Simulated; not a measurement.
These are results of an electronic-structure code, DFT PBE, scalar-relativistic, plane waves, PAW, and for the lanthanide a 4f-in-core norm-conserving potential, not measurements. All cells share a 690 eV cutoff and Γ-centred k meshes spaced at most about 0.3 Å⁻¹ (about 0.25 or finer for metals, 2π included). No spin polarisation.

All energies are static (0 K, no zero-point motion).

Two relaxed structures of TmCd:

A.

```xyz
4
Lattice="0.0000 3.6980 3.6980 3.6980 0.0000 3.6980 3.6980 3.6980 0.0000" Properties=species:S:1:pos:R:3 pbc="T T T"
Tm    0.0000    0.0000    0.0000
Tm    1.8490    1.8490    1.8490
Cd    5.5470    5.5470    5.5470
Cd    3.6980    3.6980    3.6980
```

B.

```xyz
2
Lattice="3.4941 0.0000 0.0000 -1.7471 3.0260 0.0000 0.0000 0.0000 5.0028" Properties=species:S:1:pos:R:3 pbc="T T T"
Tm    1.7471    1.0087    2.5014
Cd    0.0000    0.0000    0.0000
```

Problem. Which is lower in energy, and by how much?

Solution. B is lower, by 70 meV/atom. A has the NaTl (B32) type, space group Fd-3m (No. 227), 25.3 Å³/atom and no gap on its mesh; B has Tm and Cd ordered on hcp sites, space group P-6m2 (No. 187), 26.4 Å³/atom and no gap. Counting all near atoms (those within 1.25 times the shortest distance at each site; a plus sign parts nearer from farther groups), A has Tm 8+6, Cd 8+6 and B has Tm 12, Cd 12. The lower one is the more open, so pressure narrows the difference. In A, Tm has 4 Cd at 3.20 Å, 4 Tm at 3.20 Å and 6 Cd at 3.70 Å; Cd is surrounded by 4 Cd at 3.20 Å, 4 Tm at 3.20 Å and 6 Tm at 3.70 Å. In B, Tm has 6 Cd at 3.21 Å and 6 Tm at 3.49 Å; Cd has 6 Tm at 3.21 Å and 6 Cd at 3.49 Å. Both come from invented guesses. The lowest form computed isn't among them: it has the caesium chloride type, space group Pm-3m (No. 221), 25.0 Å³/atom, is reached from a cell as deposited in COD and lies 235 meV/atom below the best shown.

Cells relaxed within their symmetry can be saddle points. Some candidate types were left out of the draw beforehand, so a known form may be missing.

The lanthanide is trivalent by construction, without f bands, f moments or other valences.
